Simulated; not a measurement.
**Compressing Ti2C: a fit and a missing row**

Ti2C, Fd-3m, a = 8.636 Å. The structure is a Materials Project entry; whether it is the stable form wasn't checked. The program: PBE, PAW, 420 eV, Γ-centred 8×8×8 mesh on 12 atoms, Gaussian smearing 0.10 eV; no spin polarisation. Shape and atoms are relaxed at each volume; pressure is positive in compression.

| V (Å³/atom) | P (GPa) |
| --- | --- |
| 11.806 | ? |
| 12.209 | 16.11 |
| 12.611 | 9.90 |
| 13.013 | 4.56 |
| 13.416 | -0.02 |
| 13.818 | -3.90 |
| 14.221 | -7.20 |
| 14.758 | -10.83 |

Q: Take V0 = 13.416 Å³/atom, count pressures from its P0 = -0.02 GPa, fit the third-order Birch–Murnaghan form to the other rows, and predict the missing pressure.

A: With the Eulerian strain f = ½[(V0/V)^(2/3) − 1] and y = (P − P0)/[3f(1 + 2f)^(5/2)], the form is the line y = B0 + 1.5 B0 (B0′ − 4) f. Rows (f, y): 0.03243, 141.7; 0.02106, 141.6; 0.01027, 141.3; -0.00975, 139.3; -0.01905, 138.4; -0.03079, 137.2. Means f = 0.0006950, y = 139.92; Σ(Δf)² = 0.003004, ΣΔfΔy = 0.2260; the slope is their ratio. y = 139.9 + 75.25 f GPa, so B0 = 139.9 GPa and B0′ = 4 + 2 × (75.25)/(3 × 139.9) = 4.36. At V = 11.806, f = 0.04448, y = 143.25 and P = 23.63 GPa. The run gave 23.30 GPa, so the fit is 0.33 GPa too high, 0.97 % of the span of the series, against an rms of 0.03 GPa on the fitted rows. The row lies outside the fitted range. The points of y bend away from a line: a fourth-order term fitted to them gives P = 23.40 GPa at this row's volume (the line 23.63, the run 23.30).

Wall time of the runs with 12 atoms in the input, where recorded: PBE relaxation (7 runs), 23 to 34 s each; PBE cell relaxation, 50 s. They ran on 2 threads of Arm Neoverse V2. Launch command: `dft run input.yaml --threads 2 --pin off --max-ram 5120MiB --backend cpu --events-out ev --progress --plain --runs-dir out`. This isn't a like-for-like benchmark. The hosts were shared, and the program was a development build.
